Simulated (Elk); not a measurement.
**EuS under changes of volume**

One of the cells (26.952 Å³/atom); the others are scaled copies at fixed shape and fractional positions:

```xyz
2
Lattice="0.0000 2.9982 2.9982 2.9982 0.0000 2.9982 2.9982 2.9982 0.0000" Properties=species:S:1:pos:R:3 pbc="T T T"
Eu    0.0000    0.0000    0.0000
S     2.9982    2.9982    2.9982
```

```yaml
Program: Elk 11.2.3 (patched build)
Functional: PBE
Potentials_or_basis: APW+lo converged
rgkmax: 10
k_mesh: 8 × 8 × 8
Occupations: fermi-dirac, width 0.05 eV
Spin: collinear spin, ferromagnetic start
Seed_fields_in_the_spheres: "[7.0, 0.0] a.u."
```

```tsv
volume (Å³/atom)	energy over the lowest point (meV/atom)	moment (μB per cell)
24.838	0.00	6.98
25.367	0.80	6.99
25.895	5.00	6.99
26.952	22.01	7.00
27.481	?	?
28.009	48.54	7.00
```

Question: What does the run at 27.481 Å³/atom give?

Answer: Energy over the lowest point 34.18 meV/atom; moment 7.00 μB per cell.

Worked out: A Birch-Murnaghan fit of order 3 (a polynomial in V^(-2/3)) to the other rows has its minimum at 24.98 Å³/atom with B0 = V·E''(V) = 53 GPa and B' = 4.6. It gives 34.24 meV/atom at 27.481 Å³/atom, against the run's 34.18. A straight line through the other rows of the moment, of slope 0.00604 μB per Å³/atom, gives 7.00 μB, against the run's 7.00.

Energies are extrapolated to zero smearing.

Caveats: no other magnetic states were tried; a cell with one magnetic atom can't hold antiferromagnetic order, which such compounds often take; without U or exact exchange the f levels are misplaced, which can close gaps and shift moments and volumes.

Time and hardware: 6 timed runs behind this (PBE equation of state; inputs of 2 atoms) took 71 to 79 s of wall time each (median 75 s), on 4 threads of Arm Neoverse V2. Launch command: `OMP_NUM_THREADS=4 elk`. The hosts were shared with other jobs.
